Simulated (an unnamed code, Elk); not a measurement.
## KCl at several volumes, all electrons

```
CELL_PARAMETERS angstrom
3.63400 0.00000 0.00000
0.00000 3.63400 0.00000
0.00000 0.00000 3.63400
ATOMIC_POSITIONS crystal
K 0.00000 0.00000 0.00000
Cl 0.50000 0.50000 0.50000
```

Atom numbers follow the list: K1, Cl2.

The cell is COD entry 1000050, as deposited and not checked against the literature; nothing was relaxed.

Method: DFT, PBE, all-electron APW+lo, Dirac cores, scalar-relativistic bands in Elk 11.2.3 with local patches.

Sampling and basis: a Γ-centred 7×7×7 k mesh, Fermi–Dirac smearing of 0.0136 eV, R·Kmax = 8 on the mean sphere radius, lmax = 10, no spin polarisation; local orbitals for empty d or f shells were added to the species files; the unnamed code's LAPW agrees with Elk's plain run of this crystal within 0.15 eV in the gap (where the two part, Elk's levels and gaps are left out).

Sphere radii are held at K 2.40, Cl 2.20 bohr in all runs.

```csv
run,gap on the k mesh (eV),sphere charge K1 (e),sphere charge Cl2 (e)
V/V(cell) = 0.94,?,17.628,15.733
V/V(cell) = 0.96,5.86,17.622,15.727
V/V(cell) = 0.98,5.74,17.617,15.721
V/V(cell) = 0.99,5.69,17.615,15.718
V/V(cell) = 1,5.63,17.612,15.715
V/V(cell) = 1.01,5.58,17.610,15.713
V/V(cell) = 1.02,5.53,17.608,15.711
V/V(cell) = 1.04,?,17.604,15.706
V/V(cell) = 1.06,?,17.600,15.701
```

Question: Fill in "gap on the k mesh (eV)" for the row "V/V(cell) = 0.94".

Answer: 5.99.

Question: Fill in "gap on the k mesh (eV)" for the row "V/V(cell) = 1.06".

Answer: 5.33.

Question: What belongs in the row "V/V(cell) = 1.04", column "gap on the k mesh (eV)"?

Answer: 5.43.

Wall-clock times with 2 atoms in the input: unnamed code, 4.8 s on one thread (processor not recorded). The times give a sense of scale. The unnamed code was a development build.
